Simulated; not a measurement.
**Ga, alpha-Ga (Cmce): geometry optimisation**

Level of theory: DFT, r2SCAN, plane waves (500 eV) with PAW, scalar-relativistic. (PAW data from PBE, frozen cores regenerated.)

k-point mesh 8×8×7, Fermi-Dirac smearing 0.1 eV, no spin polarisation. Cell and atoms relax.

Starting structure:

```yaml
crystal:
  lattice:
    - [2.26150, -3.83050, 0.00000]
    - [2.26150, 3.83050, 0.00000]
    - [0.00000, 0.00000, 4.52400]
  atoms:
    - { symbol: Ga, position: [0.84510, 0.15490, 0.08100] }
    - { symbol: Ga, position: [0.65490, 0.34510, 0.58100] }
    - { symbol: Ga, position: [0.15490, 0.84510, 0.91900] }
    - { symbol: Ga, position: [0.34510, 0.65490, 0.41900] }
```

Q: What cell does the relaxation end in?

A: Cmce with a = 4.464 Å, b = 7.586 Å, c = 4.535 Å; 19.19 Å³ per atom against 19.59 at the start (-2.0 %).

Q: How much energy does the relaxation gain?

A: 2.9 meV per atom.

Path of the relaxation (the plane waves are chosen anew near the end, which can shift the energy a little):

| step | E − E(final) (meV/atom) | V (Å³/atom) | P (GPa) | max force (eV/Å) |
| --- | --- | --- | --- | --- |
| 0 | 2.88 | 19.595 | -1.21 | 0.124 |
| 1 | 0.25 | 19.229 | -0.04 | 0.028 |
| 2 | -0.04 | 19.182 | 0.08 | 0.016 |
| 3 | -0.14 | 19.183 | 0.05 | 0.004 |
| 4 | -0.14 | 19.195 | 0.01 | 0.007 |
| 5 | -0.15 | 19.195 | 0.01 | 0.002 |
| 6 | 0.00 | 19.195 | 0.00 | 0.002 |

The r2SCAN relaxation behind this (4 atoms in its input) took 3.3 min of wall time on one thread (processor not recorded). The program was a development build.
